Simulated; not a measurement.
Write the native input for the program that does the following.

```yaml
Task: single point
Functional: PBE
Potentials_or_basis: built-in PAW
Cutoff: "420 eV (not typed: the program's choice for these potentials)"
k_mesh: 8 × 8 × 5
Occupations: fermi-dirac, width 0.05 eV
Spin: no spin polarisation
```

Crystal: SnIr.

```
Ir Sn
1.0
     3.98000    0.00000    0.00000
    -1.99000    3.44678    0.00000
     0.00000    0.00000    5.55600
Ir Sn
2 2
Direct
  0.00000 0.00000 0.50000
  0.00000 0.00000 0.00000
  0.66667 0.33333 0.75000
  0.33333 0.66667 0.25000
```

These files were run (other wordings do the same):

input.yaml

```yaml
crystal:
  lattice:
    - [3.98, 0.0, 0.0]
    - [-1.99, 3.4467811071, 0.0]
    - [0.0, 0.0, 5.556]
  atoms:
    - { symbol: Ir, position: [0.0, 0.0, 0.5] }
    - { symbol: Ir, position: [0.0, 0.0, 0.0] }
    - { symbol: Sn, position: [0.6666666667, 0.3333333333, 0.75] }
    - { symbol: Sn, position: [0.3333333333, 0.6666666667, 0.25] }
hamiltonian:
  xc: pbe
  pseudopotentials: { kind: paw }
kpoints:
  mp_grid: { grid: [8, 8, 5] }
scf:
  occupations: { method: fermi_dirac, width: 0.05 }
output:
  forces: true
  stress: true
  eigenvalues: true
```

Potentials or basis: built-in PAW.

Launch:

```sh
$ dft run input.yaml --threads 2 --pin off --max-ram 5120MiB --backend cpu --events-out ev --progress --plain --runs-dir out
```

It gave:

The pressure is 7.9 GPa and the band gap on the k mesh is none (metal or under the smearing width).

Wall time 2.3 s on 2 threads of Arm Neoverse V1, with other jobs on the host, peak memory 0.44 GiB.
